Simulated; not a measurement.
The system is TePt.

```
CELL_PARAMETERS angstrom
1.98157 1.14406 6.66103
-1.98157 1.14406 6.66103
0.00000 -2.28812 6.66103
ATOMIC_POSITIONS crystal
Pt 0.12967 0.12967 0.12967
Pt 0.87033 0.87033 0.87033
Te 0.40200 0.40200 0.40200
Te 0.59800 0.59800 0.59800
```

| Item | Value |
| --- | --- |
| Program | unnamed code |
| Task | relaxation of cell and atoms |
| Functional | PBE |
| Dispersion | D3(BJ)-ATM |
| Potentials or basis | built-in PAW |
| Cutoff | 420 eV (not typed: the program's choice for these potentials) |
| k mesh | 8 × 8 × 8 |
| Occupations | fermi-dirac, width 0.05 eV |
| Spin | no spin polarisation |

At the start: volume 22.65 Å³/atom.

**Question.** How do energy, volume and symmetry change on relaxing?

**Answer.** It ends after 6 steps and the volume is 22.51 Å³/atom (-0.6 %); space group R-3m (No. 166, to 0.05 Å).

The path:
| step | energy change (eV) | largest force (eV/Å) | volume (Å³) |
| --- | --- | --- | --- |
| 1 | 0.0000 | 0.3843 | 90.60 |
| 2 | -0.0160 | 0.0836 | 90.45 |
| 3 | -0.0172 | 0.0711 | 90.11 |
| 4 | -0.0178 | 0.0064 | 90.25 |
| 5 | -0.0181 | 0.0023 | 90.05 |
| 6 | -0.0179 | 0.0023 | 90.05 |

Final structure:
```yaml
crystal:
  lattice:
    - [1.98888, 1.14828, 6.57195]
    - [-1.98888, 1.14828, 6.57195]
    - [0.00000, -2.29656, 6.57195]
  atoms:
    - { symbol: Pt, position: [0.12934, 0.12934, 0.12934] }
    - { symbol: Pt, position: [0.87066, 0.87066, 0.87066] }
    - { symbol: Te, position: [0.39970, 0.39970, 0.39970] }
    - { symbol: Te, position: [0.60030, 0.60030, 0.60030] }
```

Caveat: the plane-wave basis is chosen anew once the cell has moved, so the energies of steps on either side of that aren't comparable; pairwise dispersion overbinds metals, which lowers pressure and volume.

A run of the calculation behind this (4 atoms in its input) took 14 s on 2 threads of AMD EPYC 9R45 (Zen 5), with a peak memory of 0.58 GiB. Launch command: `dft run input.yaml --threads 2 --pin off --max-ram 5632MiB --backend cpu --events-out ev --progress --plain --runs-dir out`. The host was shared, so the time is rough. The program was a development build.
